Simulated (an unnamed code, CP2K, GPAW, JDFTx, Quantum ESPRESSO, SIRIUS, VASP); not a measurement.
# One calculation of KTaO3, 7 ways

```
CELL_PARAMETERS angstrom
3.98830 0.00000 0.00000
0.00000 3.98830 0.00000
0.00000 0.00000 3.98830
ATOMIC_POSITIONS crystal
Ta 0.00000 0.00000 0.00000
K 0.50000 0.50000 0.50000
O 0.00000 0.00000 0.50000
O 0.00000 0.50000 0.00000
O 0.50000 0.00000 0.00000
```

Alike in all runs: task single point; functional PBEsol; k mesh 7 × 7 × 7; occupations fermi-dirac, width 0.05 eV; no spin polarisation; no spin-orbit coupling. Pressure is positive in compression and, in plane waves, holds the error of the finite cutoff.

| program and potentials | plane-wave cutoff (eV) | notes | pressure (GPa) |
| --- | --- | --- | --- |
| unnamed code, all-electron LAPW, scalar-relativistic | - | - | -0.44 |
| CP2K, POTENTIAL_UZH Ta GTH-PBE-q13, K GTH-PBE-q9, O GTH-PBE-q6; TZVP-MOLOPT-PBE-GTH basis | - | atomic basis; potentials made for PBE; 8 valence electrons an atom on average | -2.64 |
| VASP, PBE PAW files K_sv, O, Ta_pv, 520 eV | 520 | potentials made for PBE; 7.6 valence electrons an atom on average | 0.28 |
| JDFTx, PseudoDojo-SR-PBEsol-0.4.1-standard with smoothed tails | 1143 | 8 valence electrons an atom on average | -1.70 |
| SIRIUS, PseudoDojo 0.4.1 PBEsol standard (scalar relativistic) | 1152 | 8 valence electrons an atom on average | -1.69 |
| Quantum ESPRESSO, GBRV 1.5 PBEsol | 762 | 8 valence electrons an atom on average | -0.11 |
| GPAW, PAW data sets generated for this functional | 800 | 8 valence electrons an atom on average | -0.07 |

The pressure spans -2.64 (CP2K, POTENTIAL_UZH Ta GTH-PBE-q13, K GTH-PBE-q9, O GTH-PBE-q6; TZVP-MOLOPT-PBE-GTH basis) to 0.28 GPa (VASP, PBE PAW files K_sv, O, Ta_pv, 520 eV), with all-electron results at -0.44. Rows in atomic bases carry the error of their basis and grid, which can be large.

The functional is the same throughout but for its coding, so the spread measures potentials, basis and numerics; runs on potential files found faulty are left out.

At this fixed cubic cell, every run except VASP gives a negative pressure, so PBEsol probably favours a slightly smaller lattice. The implied contraction is small: the Ta-O framework, held by mixing of O 2p with empty Ta 5d states and by strong ionic attraction, is stiff, and a slight change in length produces a marked change in pressure.

JDFTx and SIRIUS agree almost exactly, at -1.70 and -1.69 GPa, yet both lie well below the all-electron -0.44. This points to their common PseudoDojo description rather than to either code, although their similar cutoffs could also leave a shared basis error. GBRV and GPAW come much closer to the all-electron result, from the other side. Valence count alone does not order the results, since runs with the same count include both the lowest pressure and some of the closest matches; how the Ta and K semicore shells are represented probably matters more. The pressure of one undistorted cell says nothing about the soft polar mode that makes KTaO3 an incipient ferroelectric.

How long it took:

- unnamed code: 18 s of wall time on 4 threads of an Intel Xeon Platinum 8375C (Ice Lake), started by `dft run input.yaml --threads 4 --pin off --max-ram 12288MiB --backend cpu --events-out ev --progress --plain --runs-dir out`.
- CP2K: on 4 cores (one MPI rank each) of an Intel Xeon Platinum 8488C (Sapphire Rapids), started by `OMP_NUM_THREADS=1 mpirun -n 4 cp2k.psmp -i ktao3_scf.inp -o ktao3_scf.out`.
- VASP: on 2 cores (one MPI rank each) of an AMD EPYC 7R43 (Zen 3), started by `mpirun -np 2 vasp_std > vasp.out`.
- JDFTx: on 1 thread of an Intel Xeon 6975P-C (Granite Rapids), started by `jdftx -c 1 -i KTaO3.in -o KTaO3.out`.
- SIRIUS: on 1 thread of an Arm Neoverse V1.
- Quantum ESPRESSO: on 2 cores (one MPI rank each) of an Intel Xeon 6975P-C (Granite Rapids).
- GPAW: on 1 thread of an Arm Neoverse V2, started by `gpaw-setup -f PBEsol K O Ta; OMP_NUM_THREADS=1 python run.py`.

Each time is that of a single run on a shared host, so it is rough. A time includes anything else that the run computed. The unnamed code was a development build. The version of Quantum ESPRESSO was 7.5.
